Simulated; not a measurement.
In2Bi:

```xyz
6
Lattice="5.4760 0.0000 0.0000 -2.7380 4.7424 0.0000 0.0000 0.0000 6.5400" Properties=species:S:1:pos:R:3 pbc="T T T"
Bi    2.7380    1.5808    4.9050
Bi    0.0000    3.1616    1.6350
In    2.7380    1.5808    1.6350
In    0.0000    3.1616    4.9050
In    0.0000    0.0000    3.2700
In    0.0000    0.0000    0.0000
```

```yaml
Program: an electronic-structure code
Task: relaxation of cell and atoms
Functional: PBEsol
Potentials_or_basis: built-in PAW
Cutoff: "420 eV (not typed: the program's choice for these potentials)"
k_mesh: 6 × 6 × 4
Occupations: fermi-dirac, width 0.05 eV
Spin: no spin polarisation
```

At the start: volume 28.31 Å³/atom.

**Question.** Where does the relaxation end?

**Answer.** It ends after 6 steps and the volume is 27.97 Å³/atom (-1.2 %); space group P6_3/mmc (No. 194, to 0.05 Å).

Step by step:
| step | energy change (eV) | largest force (eV/Å) | volume (Å³) |
| --- | --- | --- | --- |
| 1 | 0.0000 | 0.0000 | 169.84 |
| 2 | -0.0086 | 0.0000 | 167.46 |
| 3 | -0.0178 | 0.0000 | 165.34 |
| 4 | -0.0229 | 0.0000 | 165.56 |
| 5 | -0.0274 | 0.0000 | 167.83 |
| 6 | -0.0270 | 0.0000 | 167.83 |

Final structure:
```xyz
6
Lattice="5.3686 0.0000 0.0000 -2.6843 4.6493 0.0000 0.0000 0.0000 6.7240" Properties=species:S:1:pos:R:3 pbc="T T T"
Bi    2.6843    1.5498    5.0430
Bi    0.0000    3.0996    1.6810
In    2.6843    1.5498    1.6810
In    0.0000    3.0996    5.0430
In    0.0000    0.0000    3.3620
In    0.0000    0.0000    0.0000
```

Caveat: the plane-wave basis is chosen anew once the cell has moved, so the energies of steps on either side of that aren't comparable; the PAW data sets come from PBE, with cores solved anew for the run's functional, which leaves a small shift of forces and pressure.

Run time: a run of the PBEsol cell relaxation behind this (6 atoms in its input) needed 43 s on one thread of Intel Xeon at 2.3 GHz, with a peak memory of 0.55 GiB. The command was `dft run input.yaml --threads 1 --pin off --max-ram 3584MiB --backend cpu --events-out ev --progress --plain --runs-dir out`. The host was shared with other jobs. The program was a development build.
